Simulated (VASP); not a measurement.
**Ti3Pt: relaxation of cell and atoms with PBE**

Crystal: Ti3Pt.

```xyz
8
Lattice="5.0300 0.0000 0.0000 0.0000 5.0300 0.0000 0.0000 0.0000 5.0300" Properties=species:S:1:pos:R:3 pbc="T T T"
Ti    1.2575    0.0000    2.5150
Ti    2.5150    3.7725    0.0000
Ti    3.7725    0.0000    2.5150
Ti    2.5150    1.2575    0.0000
Ti    0.0000    2.5150    3.7725
Ti    0.0000    2.5150    1.2575
Pt    0.0000    0.0000    0.0000
Pt    2.5150    2.5150    2.5150
```

```
Program                : VASP 6.6.1
Task                   : relaxation of cell and atoms
Functional             : PBE
Potentials or basis    : VASP PAW PBE potentials, release 64 (Ti, Pt)
Cutoff                 : 300 eV
k mesh                 : 4 × 4 × 4
Occupations            : methfessel-paxton, width 0.1 eV
Spin                   : no spin polarisation
Further INCAR settings : ALGO = Normal; EDIFF = 1e-06; IBRION = 2; EDIFFG = -0.01; NSW = 90; ISIF = 3
```

| Quantity | Value |
| --- | --- |
| Relaxed volume | 15.82 Å³/atom |
| Relaxed cell | a = 5.021 Å, b = 5.021 Å, c = 5.021 Å, α = 90.00°, β = 90.00°, γ = 90.00° |
| Space group after relaxing (to 0.05 Å) | Pm-3n (No. 223) |
| Energy gained by relaxing | 0.2 meV/atom |
| Ionic steps | 3 |
| Pressure after relaxing | 0.0 GPa |
| Band gap on the k mesh | none (metal or under the smearing width) |

The path:
```
step  energy change (eV)  largest force (eV/Å)  pressure (GPa)  volume (Å³)
   1              0.0000                0.0000           -0.84       127.26
   2              0.0012                0.0000            1.13       125.74
   3             -0.0018                0.0000            0.01       126.59
```

Final structure:
```xyz
8
Lattice="5.0211 0.0000 0.0000 0.0000 5.0211 0.0000 0.0000 0.0000 5.0211" Properties=species:S:1:pos:R:3 pbc="T T T"
Ti    1.2553    0.0000    2.5106
Ti    2.5106    3.7658    0.0000
Ti    3.7658    0.0000    2.5106
Ti    2.5106    1.2553    0.0000
Ti    0.0000    2.5106    3.7658
Ti    0.0000    2.5106    1.2553
Pt    0.0000    0.0000    0.0000
Pt    2.5106    2.5106    2.5106
```

Levels at points of the mesh, in eV from the Fermi level:
```csv
k point,band 19,band 20,band 21,band 22,band 23,band 24,band 25,band 26
"(0.00, 0.00, 0.00)",-0.86,-0.78,-0.78,-0.78,-0.37,-0.37,-0.32,1.03
"(0.50, 0.00, 0.00)",-0.55,-0.55,0.15,0.15,0.26,0.26,0.83,0.83
"(0.50, 0.50, 0.00)",-0.37,-0.33,-0.18,0.12,0.12,1.00,1.00,1.08
"(0.50, 0.50, 0.50)",0.01,0.01,0.01,0.01,0.01,0.01,1.60,1.60
```

Wall time 33 s on 2 MPI ranks on Intel(R) Xeon(R) Platinum 8488C (Sapphire Rapids), on a shared host, peak memory 0.14 GiB a rank.

Spin-orbit coupling is left out, which matters for the levels of Pt.
